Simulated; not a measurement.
Input, command and steps of a relaxation.

```yaml
crystal:
  lattice:
    - [2.2612229427, 1.3055176747, 7.7105690419]
    - [-2.2612229427, 1.3055176747, 7.7105690419]
    - [0.0, -2.6110353493, 7.7105690419]
  atoms:
    - { symbol: Tl, position: [0.0, 0.0, 0.0] }
    - { symbol: Bi, position: [0.5, 0.5, 0.5] }
    - { symbol: Te, position: [0.7570501477, 0.7570501477, 0.7570501477] }
    - { symbol: Te, position: [0.2429498523, 0.2429498523, 0.2429498523] }
basis:
  ecutwfc: 420
kpoints:
  mp_grid: { grid: [12, 12, 12] }
hamiltonian:
  xc: pbe
  dispersion: d3bj
scf:
  occupations: { method: gaussian, width: 0.01 }
output:
  forces: true
  stress: true
  eigenvalues: true
relax:
  adjacent_minimum: "off"
  f_tol: 0.02
  max_steps: 70
  cell: { stress_tol: 0.1 }
```

```bash
dft run input.yaml --threads 2 --pin off --max-ram 5120MiB --backend cpu --events-out ev --progress --plain --runs-dir out
```

These are results of DFT PBE+D3(BJ), scalar-relativistic, plane waves, PAW, not measurements.

Of 4 frames 4 are shown, positions in Å and forces in eV/Å; the SCF threshold varies from step to step. Steps run on the plane waves of an earlier cell, with a Pulay correction in the pressure. The basis is chosen afresh for the last frame, the zero of the energies, and can be on the way; energy and pressure step there, also at an unchanged geometry.

```xyz
4
Lattice="2.2612 1.3055 7.7106 -2.2612 1.3055 7.7106 0.0000 -2.6110 7.7106" Properties=species:S:1:pos:R:3:forces:R:3 pbc="T T T" step=1 free_energy_over_end_meV_per_atom=0.19 pressure_GPa=0.05
Tl    0.0000    0.0000    0.0000    0.0000    0.0000    0.0000
Bi    0.0000    0.0000   11.5659    0.0000    0.0000    0.0000
Te    0.0000    0.0000   17.5119    0.0000    0.0000    0.0110
Te    0.0000    0.0000    5.6198    0.0000    0.0000   -0.0110
4
Lattice="2.2582 1.3038 7.7418 -2.2582 1.3038 7.7418 0.0000 -2.6076 7.7418" Properties=species:S:1:pos:R:3:forces:R:3 pbc="T T T" step=2 free_energy_over_end_meV_per_atom=0.06 pressure_GPa=0.02
Tl    0.0000    0.0000    0.0000    0.0000    0.0000    0.0000
Bi    0.0000    0.0000   11.6128    0.0000    0.0000    0.0000
Te    0.0000    0.0000   17.5853    0.0000    0.0000    0.0120
Te    0.0000    0.0000    5.6402    0.0000    0.0000   -0.0120
4
Lattice="2.2553 1.3021 7.7764 -2.2553 1.3021 7.7764 0.0000 -2.6042 7.7764" Properties=species:S:1:pos:R:3:forces:R:3 pbc="T T T" step=3 free_energy_over_end_meV_per_atom=0.02 pressure_GPa=0.03
Tl    0.0000    0.0000    0.0000    0.0000    0.0000    0.0000
Bi    0.0000    0.0000   11.6647    0.0000    0.0000    0.0000
Te    0.0000    0.0000   17.6728    0.0000    0.0000   -0.0190
Te    0.0000    0.0000    5.6565    0.0000    0.0000    0.0190
4
Lattice="2.2553 1.3021 7.7764 -2.2553 1.3021 7.7764 0.0000 -2.6042 7.7764" Properties=species:S:1:pos:R:3:forces:R:3 pbc="T T T" step=4 free_energy_over_end_meV_per_atom=0.00 pressure_GPa=0.03
Tl    0.0000    0.0000    0.0000    0.0000    0.0000    0.0000
Bi    0.0000    0.0000   11.6647    0.0000    0.0000    0.0000
Te    0.0000    0.0000   17.6728    0.0000    0.0000   -0.0190
Te    0.0000    0.0000    5.6565    0.0000    0.0000    0.0190
```

The run took 96 s on 2 threads of Arm Neoverse V2 (shared host), peak memory 0.91 GiB.

Spin–orbit coupling is left out, which can shift energies with elements as heavy as these. An atom lies near a switch of its D3 coefficient C6 between reference coordination numbers, so the dispersion energy changes steeply there and can make or shift the minimum.